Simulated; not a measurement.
# HfBrN: the cost of one run

Computed with an electronic-structure code (DFT PBE+D3(BJ), scalar-relativistic, plane waves, PAW, unless a step's input says otherwise).

## (1) Starting point

It takes space group R-3m (No. 166, trigonal). Conventional cell: a = 3.605 Å, b = 3.605 Å, c = 30.197 Å, α = 90.00°, β = 90.00°, γ = 120.00°. Hf (site symmetry 3m) has 4 N at 2.12 to 2.14 Å and 3 Br at 2.87 Å as nearest neighbours. Around Br (site symmetry 3m) lie 3 Hf at 2.87 Å. Around N (site symmetry 3m) lie 4 Hf at 2.12 to 2.14 Å.

Coordinates:

```cif
data_structure
_symmetry_space_group_name_H-M 'R-3m:H'
_symmetry_Int_Tables_number 166
_cell_length_a 3.6045
_cell_length_b 3.6045
_cell_length_c 30.1975
_cell_angle_alpha 90.000
_cell_angle_beta 90.000
_cell_angle_gamma 120.000
_cell_volume 339.78
loop_
_atom_site_label
_atom_site_type_symbol
_atom_site_symmetry_multiplicity
_atom_site_Wyckoff_symbol
_atom_site_fract_x
_atom_site_fract_y
_atom_site_fract_z
_atom_site_occupancy
Hf1 Hf 6 c 0.00000 0.00000 0.20923 1
Br1 Br 6 c 0.33333 0.66667 0.05867 1
N1 N 6 c 0.00000 0.00000 0.13823 1
```

Source of the structure: the Materials Project (structure only).

## (2) Probe: one point at the start

The input, input.yaml:

```yaml
crystal:
  lattice:
    - [1.8022550443, 1.040532435, 10.0658249692]
    - [-1.8022550443, 1.040532435, 10.0658249692]
    - [0.0, -2.0810648699, 10.0658249692]
  atoms:
    - { symbol: Hf, position: [0.20923088, 0.20923088, 0.20923088] }
    - { symbol: Hf, position: [0.79076912, 0.79076912, 0.79076912] }
    - { symbol: Br, position: [0.39200148, 0.39200148, 0.39200148] }
    - { symbol: Br, position: [0.60799852, 0.60799852, 0.60799852] }
    - { symbol: "N", position: [0.13823176, 0.13823176, 0.13823176] }
    - { symbol: "N", position: [0.86176824, 0.86176824, 0.86176824] }
basis:
  ecutwfc: 420
kpoints:
  mp_grid: { grid: [6, 6, 6] }
hamiltonian:
  xc: pbe
  dispersion: d3bj
scf:
  occupations: { method: gaussian, width: 0.1 }
output:
  forces: true
  stress: true
  eigenvalues: true
```

Started as:

```bash
$ dft run input.yaml --threads 4 --pin off --max-ram 5120MiB --backend cpu --events-out ev --progress --plain --runs-dir out
```

What time and memory should one allow on 4 threads of Arm Neoverse N1, shared host?

About 5 s, with a peak of 0.51 GiB.
